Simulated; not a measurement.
37Cl nuclear quadrupole resonance in SnCl₂

Cell: a Materials Project structure (computed, not necessarily an observed phase), taken as it stands.

Space group P2_1/c (No. 14); a = 9.6305, b = 4.3246, c = 15.9844 Å, β = 90.05°.

| site | Wyckoff | site symmetry | x | y | z |
| --- | --- | --- | --- | --- | --- |
| Sn1 | 4e | 1 | 0.5618 | 0.2404 | 0.1141 |
| Sn5 | 4e | 1 | 0.0617 | 0.7526 | 0.1360 |
| Cl9 | 4e | 1 | 0.8531 | 0.7492 | 0.7398 |
| Cl13 | 4e | 1 | 0.3532 | 0.2476 | 0.0100 |
| Cl17 | 4e | 1 | 0.4210 | 0.7513 | 0.6774 |
| Cl21 | 4e | 1 | 0.9211 | 0.2494 | 0.5725 |

One atom of each set is listed.

The numbers come from a DFT calculation (r2SCAN, plane waves and PAW, scalar-relativistic, 500 eV cutoff, Γ-centred 3×7×2 k-points, Fermi–Dirac smearing 0.02 eV).

37Cl: I = 3/2, Q = -63.93 mb (year-2017 value). Static lattice, zero field.

Task: Predict the zero-field 37Cl lines of each site.

Result: For I = 3/2 there is one line, ν = (|C_Q|/2)(1 + η²/3)^½.

```
site  atoms  V_zz (10²¹ V/m²)  C_Q (MHz)     η  line frequencies (MHz)
 Cl9      4              7.38      -11.4  0.06                    5.71
Cl13      4              7.38      -11.4  0.16                    5.73
Cl17      4             -8.00       12.4  0.66                    6.62
Cl21      4             -8.01       12.4  0.65                    6.61
```

Task: And for 35Cl (I = 3/2, Q = -81.12 mb) on Cl21?

Result: C_Q scales with Q to 15.7 MHz, with lines at 8.38 MHz.

At Cl9 and Cl13 V_zz points along its shortest bond, to Sn (within 9°) in each case. At Cl17 and Cl21 V_zz stands upright on the plane of its two bonds (within 2°) in each case.

Without spin–orbit coupling (the program notes it for Sn) the gradients can shift by some per cent, and by up to a factor of two, as the program warns.

The run behind this (24 atoms in its input) needed 5.3 min of wall time on one thread of Arm Neoverse V1, with a peak memory of 2.6 GiB. Command: `dft run input.yaml --threads 1 --pin off --max-ram 3072MiB --backend cpu --events-out ev --progress --plain --runs-dir out`. The host was shared, so the time is rough. The program was a development build.
